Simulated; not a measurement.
The system is EuCo2P2.

```
CELL_PARAMETERS angstrom
-1.89076 1.89076 5.43496
1.89076 -1.89076 5.43496
1.89076 1.89076 -5.43496
ATOMIC_POSITIONS crystal
Eu 0.00000 0.00000 0.00000
Co 0.25000 0.75000 0.50000
Co 0.75000 0.25000 0.50000
P 0.35210 0.35210 0.00000
P 0.64790 0.64790 0.00000
```

The cell is a database's computed one.

```yaml
Program: an electronic-structure code
Task: relaxation of cell and atoms
Functional: BLYP
Dispersion: D4
Potentials_or_basis: built-in PAW
Cutoff: "420 eV (not typed: the program's choice for these potentials)"
k_mesh: 10 × 10 × 10
Occupations: fermi-dirac, width 0.05 eV
Spin: collinear spin, ferromagnetic start
Starting_moments: "[7.0, 2.0, 2.0, 0.0, 0.0] μB"
```

At the start: volume 15.54 Å³/atom.

Problem. Where does the relaxation end?

Solution. It ends after 7 steps and the volume is 15.43 Å³/atom (-0.8 %); space group I4/mmm (No. 139, to 0.05 Å); moment 7.43 μB per cell.

Step by step:
| step | energy change (eV) | largest force (eV/Å) | volume (Å³) |
| --- | --- | --- | --- |
| 1 | 0.0000 | 0.7318 | 77.72 |
| 2 | -0.0399 | 0.1948 | 76.11 |
| 3 | -0.0481 | 0.0058 | 76.75 |
| 4 | -0.0503 | 0.0337 | 77.19 |
| 5 | -0.0508 | 0.0140 | 77.20 |
| 6 | -0.0509 | 0.0003 | 77.13 |
| 7 | -0.0509 | 0.0001 | 77.13 |

Final structure:
```
Eu Co P
1.0
    -1.86010    1.86010    5.57331
     1.86010   -1.86010    5.57331
     1.86010    1.86010   -5.57331
Eu Co P
1 2 2
Direct
  0.00000 0.00000 0.00000
  0.25000 0.75000 0.50000
  0.75000 0.25000 0.50000
  0.35713 0.35713 0.00000
  0.64287 0.64287 0.00000
```

Caveat: the plane-wave basis is chosen anew once the cell has moved, so the energies of steps on either side of that aren't comparable; without U or exact exchange the f levels are misplaced, which can close gaps and shift moments and volumes; the PAW data sets come from PBE, with cores solved anew for the run's functional, which leaves a small shift of forces and pressure.

The BLYP+D4 cell relaxation behind this (5 atoms in its input) took 99 s of wall time on 2 threads of AMD EPYC 9R14 (Zen 4), with a peak memory of 1 GiB. Launch command: `dft run input.yaml --threads 2 --pin off --max-ram 5632MiB --backend cpu --events-out ev --progress --plain --runs-dir out`. The host was shared, so the time is rough. The program was a development build.
